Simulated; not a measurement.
A crystal relaxed with r2SCAN in a plane-wave code has space group I-42d (No. 122) and a = 5.958 Å, c = 9.540 Å.

```tsv
atom	site	x	y	z
Ge	4a	0.0000	0.5000	0.2500
Xx	8d	0.2500	0.2636	0.3750
```

With r2SCAN the valence top lies at Γ and the conduction bottom at Γ–M (0.93 of the way from Γ), 1.99 eV higher; the smallest vertical gap, at Γ, is 2.24 eV. HSE06 gives an indirect gap of 2.56 eV, from Γ to Γ–M (0.93 of the way from Γ); the least direct gap is 2.77 eV at Γ. PBE gives an indirect gap of 1.68 eV, from Γ to Γ–M (0.90 of the way from Γ); the least direct gap is 1.83 eV at Γ. Meshes: r2SCAN 6×6×6, HSE06 4×4×4, PBE 6×6×6.

Question: Which element is Xx?
A. S
B. Te
C. Se
D. O

Answer: C. Xx is Se: a 6-atom cell of GeSe2 (I-42d) from a materials database. Around Ge lie 4 Se at 2.37 Å; around Se lie 2 Ge at 2.37 Å.

(Simulation; spin polarisation is off.)

The runs are scalar-relativistic, without spin-orbit coupling.

Where an edge lies off the special points, it is a point of the mesh or the k point where a search put PBE's edge or least direct gap, reused for the other functionals, whose own edges may lie a little apart; PBE's own value is read along its path and can be a few hundredths of an eV high.

The meshes of the hybrids are coarse, so their gaps aren't converged to the digits shown.

Cost: 7 timed runs behind this (inputs of 6 atoms) took 16 s to 5.6 min of wall time each (median 41 s), on 4 threads of Arm Neoverse N1. Among them: PBE band structure, 27 s; r2SCAN single point, 30 s; PBE relaxation, 41 s; r2SCAN relaxation, 90 s; HSE06 single point, 5.5 min. This isn't a like-for-like benchmark. The hosts were shared, and the program was a development build.
